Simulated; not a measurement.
One run on NiSe (P63/mmc): total moment held at 0.4 μB

The calculation used DFT, LDA, all-electron LAPW, scalar-relativistic.

Command: `dft run input.yaml --threads 2 --pin off --max-ram 6144MiB --backend cpu --events-out ev --progress --plain --runs-dir out`

```yaml
crystal:
  lattice:
    - [3.6613, 0.0, 0.0]
    - [-1.83065, 3.1707788109, 0.0]
    - [0.0, 0.0, 5.3562]
  atoms:
    - { symbol: Ni, position: [0.0, 0.0, 0.0], spin: 0.2 }
    - { symbol: Ni, position: [0.0, 0.0, 0.5], spin: 0.2 }
    - { symbol: Se, position: [0.3333333333, 0.6666666667, 0.25] }
    - { symbol: Se, position: [0.6666666667, 0.3333333333, 0.75] }
magnetization:
  spin_polarized: true
  initial_magnetization: 0.4
  spin_locking: { lock_magnetization: hard }
kpoints:
  mp_grid: { grid: [9, 9, 6] }
scf:
  occupations: { method: fermi_dirac, width: 0.05 }
  lower_state_search: "off"
hamiltonian:
  xc: lda
  pseudopotentials: { kind: all_electron, lapw: { basis_error: 0.001 } }
output:
  forces: true
  stress: true
  eigenvalues: false
```

Log:

```
settings of this run that can trade accuracy for cost: output.eigenvalues: false. Do not mix this run's numbers with those of runs without the same settings; the input reference describes each key
LAPW: plane waves up to 8.801 Å⁻¹, error target 1.0e-3 eV per atom; small_component_spin mean_spin; Ni in spheres of 1.272 Å, 18 of its electrons in bands, Dirac shells []; Se in spheres of 1.231 Å, 24 of its electrons in bands, Dirac shells [] (how accurate: hamiltonian.pseudopotentials.lapw.basis_error, Limitations)
Engine: dft
Pseudopotentials: kind: all_electron
Pseudopotential: Ni, LAPW, valence charge 18, lapw/all_electron/scalar/gaussian/Ni, Koelling and Harmon's equation, gaussian nucleus
Pseudopotential: Se, LAPW, valence charge 24, lapw/all_electron/scalar/gaussian/Se, Koelling and Harmon's equation, gaussian nucleus
Functional definition: SPW92
  exchange = slater_x
  correlation = pw_c
Crystal: 4 atoms, lattice volume = 62.181 Å³
Basis set: ecut = 295.1116311190984 eV, 723 PW (Γ), exchange–correlation at level 2
Bands: 51, of which v1, the nominal top of the filled ones, is band 42 counted from 1 (41 counted from 0)
Symmetry: 24 space group operations
Space group: P63/mmc (ITA 194), of the structure as read, at distance tolerance 4.0e-5 Å
Magnetic group: BNS 194.263 (UNI 1493), of the structure as read, at distance tolerance 4.0e-5 Å
k-points: 48 of 486
Non-local potential: Ni, projectors of the file, none
Non-local potential: Se, projectors of the file, none
Initial density: superposition of atomic densities (chi_scale 0.1, normalization cell)
Starting moments: Σ|m| = 0.4 μB on 2 of 4 sites
Initial wavefunctions: plane waves of lowest kinetic energy (no species holds an atomic orbital)
Functional: x = slater, c = lda
iter 1 solved again at ethr=5.51e-3 eV; its pass at ethr=1.00e-1 eV (dr2=4.63e0 eV) is discarded
SCF iter   1: F=—  HF=-214716.681771 eV  |F-HF|=—  |Δ(HF+E_count)|=         —  Δρ=3.52e-2 (↑2.85e-2 ↓3.52e-2)  dr2=4.62e0  dr2_m=7.04e-3  M=0.400 μB ∫|m|=0.400 μB  β_m=0.30  ethr=5.51e-3  ⟨swp⟩=2.0  Hψ=31297  notcnv=0
preconditioner: auto → Kerker (q_TF=auto, 2.869 Å⁻¹)  [metal: Δε(μ)=0.012 eV  Ē_g=10.557 eV  σ=0.050 eV  W_gap=0.06  n_scr=22 (ndim 8)  ℏωp=26.6 eV  f_vac=0.007  D(μ)=1.68/eV (n_scr^D=8)]
spin=Collinear: Kerker preconditioning applied to the charge; magnetization (m = ρ↑ − ρ↓) channel mixes plain (no charge-response kernel on spin).
[...]
the basis was enlarged: its passes take 633.8 KiB over the memory plan, 2 of 2 planned eigensolver slots
[...]
SCF iter   9: F=—  HF=-214714.183207 eV  |F-HF|=—  |Δ(HF+E_count)|=   5.76e-5  Δρ=4.87e-5 (↑4.87e-5 ↓4.81e-5)  dr2=7.52e-6  dr2_m=1.31e-8  M=0.400 μB ∫|m|=0.400 μB  β_m=0.85  ethr=1.46e-7  ⟨swp⟩=2.0  Hψ=14256  notcnv=0
SCF iter  10: F=—  HF=-214714.183207 eV  |F-HF|=—  |Δ(HF+E_count)|=   3.55e-7  Δρ=1.21e-5 (↑1.21e-5 ↓1.17e-5)  dr2=4.82e-7  dr2_m=2.08e-9  M=0.400 μB ∫|m|=0.400 μB  β_m=0.92  ethr=8.95e-9  ⟨swp⟩=2.0  Hψ=14256  notcnv=0
SCF iter  11: F=—  HF=-214714.183208 eV  |F-HF|=—  |Δ(HF+E_count)|=   1.78e-7  Δρ=1.04e-5 (↑1.04e-5 ↓1.01e-5)  dr2=4.49e-7  dr2_m=2.91e-11  M=0.400 μB ∫|m|=0.400 μB  β_m=0.92  ethr=5.74e-10  ⟨swp⟩=2.0  Hψ=14256  notcnv=0
SCF iter  12: F=—  HF=-214714.183207 eV  |F-HF|=—  |Δ(HF+E_count)|=   2.08e-7  Δρ=3.80e-6 (↑3.23e-6 ↓3.80e-6)  dr2=4.15e-8  dr2_m=5.85e-11  M=0.400 μB ∫|m|=0.400 μB  β_m=0.78  ethr=5.35e-10  ⟨swp⟩=2.0  Hψ=14256  notcnv=0
SCF iter  13: F=-214714.183207 eV  HF=-214714.183207 eV  |F-HF|=1.35e-8  |Δ(HF+E_count)|=   6.47e-8  Δρ=6.63e-7 (↑5.74e-7 ↓6.63e-7)  dr2=9.44e-10  dr2_m=3.73e-12  M=0.400 μB ∫|m|=0.400 μB  ethr=4.94e-11  ⟨swp⟩=2.0  Hψ=14256  notcnv=0
SCF 1 converged in 13 iterations: F = -214714.183207 eV  dr2 = 9.44e-10
SCF converged after 13 iterations
Stability checked in part: among states of this total moment the steps that led to this state did not find it unstable. No probe was made; neither looks for a lower state of another moment (fixed_total_moment; see scf.lower_state_search)
Magnetization: 0.4000 μB (42.2000 up, 41.8000 down)
Absolute magnetization: 0.4001 μB (∫|ρ↑−ρ↓|)
Spin contamination: 0.0006 ħ² per cell (⟨S²⟩ above its minimum at these occupations)
Per-site moments (μB) at R_I (Å): [(0.1452496658433411, 1.2716730827414884), (0.1452496658433411, 1.2716730827414884), (0.0409828670354031, 1.2306113294031673), (0.0409828670354031, 1.2306113294031673)]
Free energy (F): -214714.183207 eV
Harris-Foulkes:  -214714.183207 eV  (|F-HF|=1.35e-8)
Internal energy: -214714.161314 eV  (E = F + TS)
E sigma→0 (E₀):  -214714.172261 eV
Entropy (-TS):   -0.021893 eV (-5.473 meV/atom)
Fermi energy:    14.156728 (↑ 14.236130, ↓ 14.077325) eV
--- Per-component energies (eV) ---
  E_band       = -3686.761777
  E_kinetic    = 219072.365702
  E_xc         = -7945.144429
  E_electrostatic = -425841.382587  (all electrons and nuclei)
  E_smearing   = -0.021893  (= −TS)
  E_closure    = 0.000000  (closes the sum)
  E_atoms      = -214688.304352  (free atoms, spherical and without spin; not in F)
  Σ components = -214714.183207   (vs F -214714.183207, Δ=0.00e0)
  Basis errors (estimates in eV, not in F): energy 3.5e-4 per atom: plane waves 3.1e-4 (1.7e-4 summed), levels above the bands 2.0e-74, relativity 2.7e-9, radial functions 4.0e-5, core shells 5.2e-10; eigenvalues (radial functions only) 1.9e-6; not estimated: angular momenta, meshes, grids; target (lapw.basis_error) 1.0e-3; muffin-tin radii Ni 1.272 Å, Se 1.231 Å
--- Forces (eV/Å), atoms counted from 1 ---
  atom   1  Ni    -0.00000000     0.00000000     0.00000000
  atom   2  Ni     0.00000000     0.00000000     0.00000000
  atom   3  Se    -0.00000000    -0.00000000     0.00000000
  atom   4  Se     0.00000000     0.00000000     0.00000000
  max |Σ_I F_I| component: 4.63e-18 eV/Å
--- Stress (GPa, compression-positive) ---
       -8.612485       0.000000      -0.000000
       -0.000000      -8.612485      -0.000000
       -0.000000      -0.000000     -12.674605
  P = ⅓ Tr σ = -9.9665 GPa (-99.665 kbar)
settings of this run that can trade accuracy for cost: output.eigenvalues: false. Do not mix this run's numbers with those of runs without the same settings; the input reference describes each key
```

Site moments (μB): Ni1 0.15, Ni2 0.15, Se3 0.04, Se4 0.04. Cell moment 0.40 μB.

The magnetic group in the log treats spin as a scalar label, without spin–orbit coupling.

The runs typed with the search for lower states off end where their start leads. None of this fixes the real material's magnetic order: only patterns that fit the cell were computed, at zero temperature, with a functional that can overstate moments.

It took 17 s on 2 threads of AMD EPYC 9B45 (Zen 5), with other jobs on the host, peak memory 0.9 GiB.
